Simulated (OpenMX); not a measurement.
# Pd (Fm-3m) in OpenMX: reference runs

Reference runs on Pd: the cell as given and a disturbed copy, then over a range of volumes.

Everything below comes from runs of OpenMX 3.8.5. Logs are shortened: lines on timing, memory, paths and dates and some standing lists are left out, and cuts for length are marked.

### Step 1. Starting point

The structure is cubic, space group Fm-3m (No. 225). Conventional cell: a = 3.893 Å, b = 3.893 Å, c = 3.893 Å, α = 90.00°, β = 90.00°, γ = 90.00°. Around Pd (site symmetry m-3m) lie 12 Pd at 2.75 Å.

### Step 2. Single point, PBE

Pd.dat reads:

```
System.CurrrentDirectory             ./
System.Name                          Pd
DATA.PATH                            ./DFT_DATA13
level.of.stdout                      1
level.of.fileout                     0
Species.Number                       1
<Definition.of.Atomic.Species
  Pd  Pd7.0-s3p2d2           Pd_PBE13
Definition.of.Atomic.Species>

Atoms.Number                         1
Atoms.SpeciesAndCoordinates.Unit     FRAC
<Atoms.SpeciesAndCoordinates
    1  Pd    0.0000000000    0.0000000000    0.0000000000   8.000  8.000
Atoms.SpeciesAndCoordinates>

Atoms.UnitVectors.Unit               Ang
<Atoms.UnitVectors
     0.0000000000    1.9465000000    1.9465000000
     1.9465000000    0.0000000000    1.9465000000
     1.9465000000    1.9465000000    0.0000000000
Atoms.UnitVectors>

scf.XcType                           GGA-PBE
scf.SpinPolarization                 off
scf.ElectronicTemperature            580.226
scf.energycutoff                     400.0
scf.maxIter                          100
scf.EigenvalueSolver                 band
scf.Kgrid                            13 13 13
scf.Mixing.Type                      rmm-diisk
scf.Init.Mixing.Weight               0.05
scf.Min.Mixing.Weight                0.001
scf.Max.Mixing.Weight                0.3
scf.Mixing.History                   25
scf.Mixing.StartPulay                8
scf.criterion                        1.0e-8
scf.stress.tensor                    on
MD.Type                              nomd
```

Potentials or basis: OpenMX 2013 PBE set, Pd7.0-s3p2d2, grid cutoff 400 Ry.

Started as:

```sh
$ openmx Pd.dat -nt 1 > Pd.std
```

Pd.out:

```text
Required cutoff energy (Ryd) for 3D-grids = 400.0000
      Used cutoff energy (Ryd) for 3D-grids = 398.8247, 398.8247, 398.8247
  Num. of grids of a-, b-, and c-axes = 27, 27, 27

  Num.Grid1.    27
  Num.Grid2.    27
  Num.Grid3.    27

  Cell_Volume =     99.538187219313 (Bohr^3)
  GridVol     =      0.005057063823 (Bohr^3)
  Cell vectors (bohr) of the grid cell (gtv)
    gtv_a =  0.000000000000,  0.136235245806,  0.136235245806
    gtv_b =  0.136235245806,  0.000000000000,  0.136235245806
    gtv_c =  0.136235245806,  0.136235245806,  0.000000000000
    |gtv_a| =  0.192665732292
    |gtv_b| =  0.192665732292
    |gtv_c| =  0.192665732292

***********************************************************

***********************************************************
                  SCF history at MD= 1
***********************************************************

   SCF=   1  NormRD=  1.000000000000  Uele= -14.798933498034
   SCF=   2  NormRD=  0.662617608010  Uele= -14.857611460930
   SCF=   3  NormRD=  0.530900012311  Uele= -14.944542710976
   SCF=   4  NormRD=  0.255387709138  Uele= -15.136296923060
   SCF=   5  NormRD=  0.135417340755  Uele= -15.229756931993
   SCF=   6  NormRD=  0.090512475490  Uele= -15.256839340048
   SCF=   7  NormRD=  0.062739020288  Uele= -15.265877537304
   SCF=   8  NormRD=  0.043557530356  Uele= -15.269636210727
   SCF=   9  NormRD=  0.002443417832  Uele= -15.273738363150
   SCF=  10  NormRD=  0.000370392852  Uele= -15.275487472271
   SCF=  11  NormRD=  0.000005833878  Uele= -15.275369170843
   SCF=  12  NormRD=  0.000001771618  Uele= -15.275373606038
   SCF=  13  NormRD=  0.000000585546  Uele= -15.275373192346
   SCF=  14  NormRD=  0.000000083016  Uele= -15.275372861458
   SCF=  15  NormRD=  0.000000007929  Uele= -15.275372811990
   SCF=  16  NormRD=  0.000000000987  Uele= -15.275372807427

***********************************************************
        Total energy (Hartree) at MD = 1
***********************************************************

  Uele.        -15.275372807427

  Ukin.         42.548779251051
  UH0.       -1762.609047591914
  UH1.           0.004336325259
  Una.         -34.591429023667
  Unl.          -8.021818984478
  Uxc0.         -7.570714524066
  Uxc1.         -7.570714524066
  Ucore.      1679.127361222869
  Uhub.          0.000000000000
  Ucs.           0.000000000000
  Uzs.           0.000000000000
  Uzo.           0.000000000000
  Uef.           0.000000000000
  UvdW           0.000000000000
  Utot.        -98.683247849013

  Note:
[... 19 lines left out ...]
  (see also PRB 72, 045121(2005) for the energy contributions)

  Chemical potential (Hartree)      -0.208569882410

***********************************************************
           Eigenvalues (Hartree) of SCF KS-eq.
***********************************************************

   Chemical Potential (Hatree) =  -0.20856988240961
   Number of States            =  16.00000000000001
   Eigenvalues
              Up-spin           Down-spin

   kloop=0
   k1=  -0.46154 k2=  -0.46154 k3=  -0.46154

    1   -2.04466742706457  -2.04466742706457
    2   -2.03237704948519  -2.03237704948519
    3   -2.03237703189494  -2.03237703189494
    4   -0.40504378052042  -0.40504378052042
    5   -0.31545505630887  -0.31545505630887
    6   -0.31545500490460  -0.31545500490460
    7   -0.21231429995473  -0.21231429995473
    8   -0.21231411845334  -0.21231411845334
    9   -0.18033480009787  -0.18033480009787
   10    0.07119942489999   0.07119942489999
   11    0.12387638771522   0.12387638771522
   12    0.74375565153919   0.74375565153919
   13    0.74375711171441   0.74375711171441
   14    1.16568833445780   1.16568833445780
   15    1.61101962855819   1.61101962855819
   [... 4 higher levels ...]

   kloop=1
   k1=  -0.46154 k2=  -0.46154 k3=  -0.38461

    1   -2.04427891816264  -2.04427891816264
    2   -2.03292066346542  -2.03292066346542
    3   -2.03274875315759  -2.03274875315759
    4   -0.39904640297178  -0.39904640297178
    5   -0.31888134118087  -0.31888134118087
    6   -0.30943997420076  -0.30943997420076
    7   -0.25083959752728  -0.25083959752728
    8   -0.21090149382779  -0.21090149382779
    9   -0.15805148929944  -0.15805148929944
   10    0.09348648957723   0.09348648957723
   11    0.15355244833393   0.15355244833393
   12    0.68339058071758   0.68339058071758
   13    0.70775307844449   0.70775307844449
   14    1.19746834728731   1.19746834728731
   15    1.28183099681895   1.28183099681895
   [... 4 higher levels ...]

   [... 1096 further k-points ...]

   kloop=1098
   k1=   0.00000 k2=  -0.00000 k3=   0.00000

    1   -2.03116440485508  -2.03116440485508
    2   -2.03106872081968  -2.03106872081968
    3   -2.03106870933929  -2.03106870933929
    4   -0.47142950444294  -0.47142950444294
    5   -0.31381489655440  -0.31381489655440
    6   -0.31323382654679  -0.31323382654679
    7   -0.31323375885092  -0.31323375885092
    8   -0.25408498563632  -0.25408498563632
    9   -0.25408492029916  -0.25408492029916
   10    0.45246053662120   0.45246053662120
   11    0.94813669419826   0.94813669419826
   12    0.94813671475716   0.94813671475716
   13    0.94843160353327   0.94843160353327
   14    1.49377241662116   1.49377241662116
   15    1.81689548837637   1.81689548837637
   [... 4 higher levels ...]

***********************************************************
                   Mulliken populations
***********************************************************

  Total spin moment (muB)   0.000000000

                    Up spin      Down spin     Sum           Diff
      1   Pd      8.000000000  8.000000000  16.000000000   0.000000000

 Sum of MulP: up   =     8.00000 down          =     8.00000
              total=    16.00000 ideal(neutral)=    16.00000

  Decomposed Mulliken populations

    1   Pd          Up spin      Down spin     Sum           Diff
            multiple
  s           0    0.287180639  0.287180639   0.574361279   0.000000000
   sum over m      0.287180639  0.287180639   0.574361279   0.000000000
  s           1   -0.016033017 -0.016033017  -0.032066034   0.000000000
   sum over m     -0.016033017 -0.016033017  -0.032066034   0.000000000
  s           2    0.001496986  0.001496986   0.002993971   0.000000000
   sum over m      0.001496986  0.001496986   0.002993971   0.000000000
   sum over m+mul  0.272644608  0.272644608   0.545289216   0.000000000
  px          0    0.996297530  0.996297530   1.992595059   0.000000000
  py          0    0.996297529  0.996297529   1.992595058   0.000000000
  pz          0    0.996297528  0.996297528   1.992595056   0.000000000
   sum over m      2.988892586  2.988892586   5.977785173   0.000000000
  px          1    0.091750629  0.091750629   0.183501258   0.000000000
  py          1    0.091750374  0.091750374   0.183500747   0.000000000
  pz          1    0.091750409  0.091750409   0.183500817   0.000000000
   sum over m      0.275251411  0.275251411   0.550502822   0.000000000
   sum over m+mul  3.264143997  3.264143997   6.528287995   0.000000000
  d3z^2-r^2   0    0.934915261  0.934915261   1.869830522   0.000000000
  dx^2-y^2    0    0.934915641  0.934915641   1.869831283   0.000000000
  dxy         0    0.882367456  0.882367456   1.764734911   0.000000000
  dxz         0    0.882367756  0.882367756   1.764735513   0.000000000
  dyz         0    0.882368099  0.882368099   1.764736198   0.000000000
   sum over m      4.516934214  4.516934214   9.033868427   0.000000000
  d3z^2-r^2   1   -0.005666763 -0.005666763  -0.011333527   0.000000000
  dx^2-y^2    1   -0.005666819 -0.005666819  -0.011333637   0.000000000
  dxy         1   -0.014129740 -0.014129740  -0.028259479   0.000000000
  dxz         1   -0.014129740 -0.014129740  -0.028259479   0.000000000
  dyz         1   -0.014129758 -0.014129758  -0.028259517   0.000000000
   sum over m     -0.053722819 -0.053722819  -0.107445639   0.000000000
   sum over m+mul  4.463211394  4.463211394   8.926422789   0.000000000

***********************************************************
       xyz-coordinates (Ang) and forces (Hartree/Bohr)
***********************************************************

<coordinates.forces
  1
    1    Pd     0.00000   0.00000   0.00000  -0.000000000000 -0.000000000000  0.000000000000
coordinates.forces>

***********************************************************
       Fractional coordinates of the final structure
***********************************************************

     1     Pd     0.00000000000000   0.00000000000000   0.00000000000000
```

Pd.std:

```text
*******************************************************
 Welcome to OpenMX   Ver. 3.8.5
 Copyright (C), 2002-2014, T. Ozaki
 OpenMX comes with ABSOLUTELY NO WARRANTY.
 This is free software, and you are welcome to
 redistribute it under the constitution of the GNU-GPL.
*******************************************************
[... 203 lines left out ...]
  Uzs   =       0.000000000000
  Uzo   =       0.000000000000
  Uef   =       0.000000000000
  UvdW  =       0.000000000000
  Utot  =     -98.683247849013

*******************************************************
             MD or geometry opt. at MD = 1
*******************************************************

outputting data on grids to files...

The calculation was normally finished.
```

It took 58 s on 1 thread of Arm Neoverse V2, shared host; peak memory 0.46 GiB.

What came out:

* Free energy: -2685.3254 eV
* Pressure: 12.3 GPa
* Band gap on the k mesh: none (metal or under the smearing width)

Caveat: the basis of atomic orbitals isn't converged, which shifts pressures, moduli and gaps.

### Step 3. Single point, PBE (cell strained at random at fixed volume)

Pd.dat, as its differences from that of step 2:

```diff
@@ -13,3 +13,3 @@
 <Atoms.SpeciesAndCoordinates
-    1  Pd    0.0000000000    0.0000000000    0.0000000000   8.000  8.000
+    1  Pd    0.0238370000   -0.0169870000   -0.0029670000   8.000  8.000
 Atoms.SpeciesAndCoordinates>
@@ -18,5 +18,5 @@
 <Atoms.UnitVectors
-     0.0000000000    1.9465000000    1.9465000000
-     1.9465000000    0.0000000000    1.9465000000
-     1.9465000000    1.9465000000    0.0000000000
+    -0.0111260000    1.9552170000    1.9418620000
+     1.9710740000    0.0063410000    1.9243950000
+     1.9644410000    1.9311180000    0.0129730000
 Atoms.UnitVectors>
```

Potentials or basis: OpenMX 2013 PBE set, Pd7.0-s3p2d2, grid cutoff 400 Ry.

Started as:

```sh
$ openmx Pd.dat -nt 1 > Pd.std
```

Pd.out:

```text
Required cutoff energy (Ryd) for 3D-grids = 400.0000
      Used cutoff energy (Ryd) for 3D-grids = 391.7459, 401.3910, 404.9897
  Num. of grids of a-, b-, and c-axes = 27, 27, 27

  Num.Grid1.    27
  Num.Grid2.    27
  Num.Grid3.    27

  Cell_Volume =     99.538206172277 (Bohr^3)
  GridVol     =      0.005057064785 (Bohr^3)
  Cell vectors (bohr) of the grid cell (gtv)
    gtv_a = -0.000778707087,  0.136845347341,  0.135910632875
    gtv_b =  0.137955176415,  0.000443805648,  0.134688120140
    gtv_c =  0.137490933731,  0.135158661912,  0.000907978343
    |gtv_a| =  0.192870307726
    |gtv_b| =  0.192802275324
    |gtv_c| =  0.192801569424

***********************************************************

***********************************************************
                  SCF history at MD= 1
***********************************************************

   SCF=   1  NormRD=  1.000000000000  Uele= -14.799333128839
   SCF=   2  NormRD=  0.665785991119  Uele= -14.857981868491
   SCF=   3  NormRD=  0.532177041806  Uele= -14.945444784548
   SCF=   4  NormRD=  0.257471749871  Uele= -15.136149399377
   SCF=   5  NormRD=  0.136952953991  Uele= -15.229515813148
[... 141 lines left out ...]
              total=    16.00000 ideal(neutral)=    16.00000

  Decomposed Mulliken populations

    1   Pd          Up spin      Down spin     Sum           Diff
            multiple
  s           0    0.287038417  0.287038417   0.574076834   0.000000000
   sum over m      0.287038417  0.287038417   0.574076834   0.000000000
  s           1   -0.015988992 -0.015988992  -0.031977985   0.000000000
   sum over m     -0.015988992 -0.015988992  -0.031977985   0.000000000
  s           2    0.001490066  0.001490066   0.002980133   0.000000000
   sum over m      0.001490066  0.001490066   0.002980133   0.000000000
   sum over m+mul  0.272539491  0.272539491   0.545078982   0.000000000
  px          0    0.996326226  0.996326226   1.992652451   0.000000000
  py          0    0.996290845  0.996290845   1.992581690   0.000000000
  pz          0    0.996281639  0.996281639   1.992563278   0.000000000
   sum over m      2.988898710  2.988898710   5.977797419   0.000000000
  px          1    0.091967768  0.091967768   0.183935537   0.000000000
  py          1    0.091634233  0.091634233   0.183268467   0.000000000
  pz          1    0.091570981  0.091570981   0.183141961   0.000000000
   sum over m      0.275172982  0.275172982   0.550345965   0.000000000
   sum over m+mul  3.264071692  3.264071692   6.528143384   0.000000000
  d3z^2-r^2   0    0.936920399  0.936920399   1.873840799   0.000000000
  dx^2-y^2    0    0.932555653  0.932555653   1.865111306   0.000000000
  dxy         0    0.888201992  0.888201992   1.776403984   0.000000000
  dxz         0    0.884458914  0.884458914   1.768917828   0.000000000
  dyz         0    0.874910344  0.874910344   1.749820687   0.000000000
   sum over m      4.517047302  4.517047302   9.034094605   0.000000000
  d3z^2-r^2   1   -0.005296668 -0.005296668  -0.010593336   0.000000000
  dx^2-y^2    1   -0.006046956 -0.006046956  -0.012093913   0.000000000
  dxy         1   -0.014033945 -0.014033945  -0.028067890   0.000000000
  dxz         1   -0.014094586 -0.014094586  -0.028189171   0.000000000
  dyz         1   -0.014186330 -0.014186330  -0.028372661   0.000000000
   sum over m     -0.053658486 -0.053658486  -0.107316971   0.000000000
   sum over m+mul  4.463388817  4.463388817   8.926777634   0.000000000

***********************************************************
       xyz-coordinates (Ang) and forces (Hartree/Bohr)
***********************************************************

<coordinates.forces
  1
    1    Pd     3.89594   1.97823   1.95093  -0.000139876475 -0.000058992535 -0.000092530729
coordinates.forces>

***********************************************************
       Fractional coordinates of the final structure
***********************************************************

     1     Pd     0.02383700000000   0.98301300000000   0.99703300000000
```

Run time: 56 s. Hardware: 1 thread of Arm Neoverse V2, shared host; peak memory 0.46 GiB.

What came out:

* Free energy: -2685.3232 eV
* Pressure: 12.4 GPa
* Band gap on the k mesh: none (metal or under the smearing width)

Caveat: the basis of atomic orbitals isn't converged, which shifts pressures, moduli and gaps.

[end of part 1 of 2]
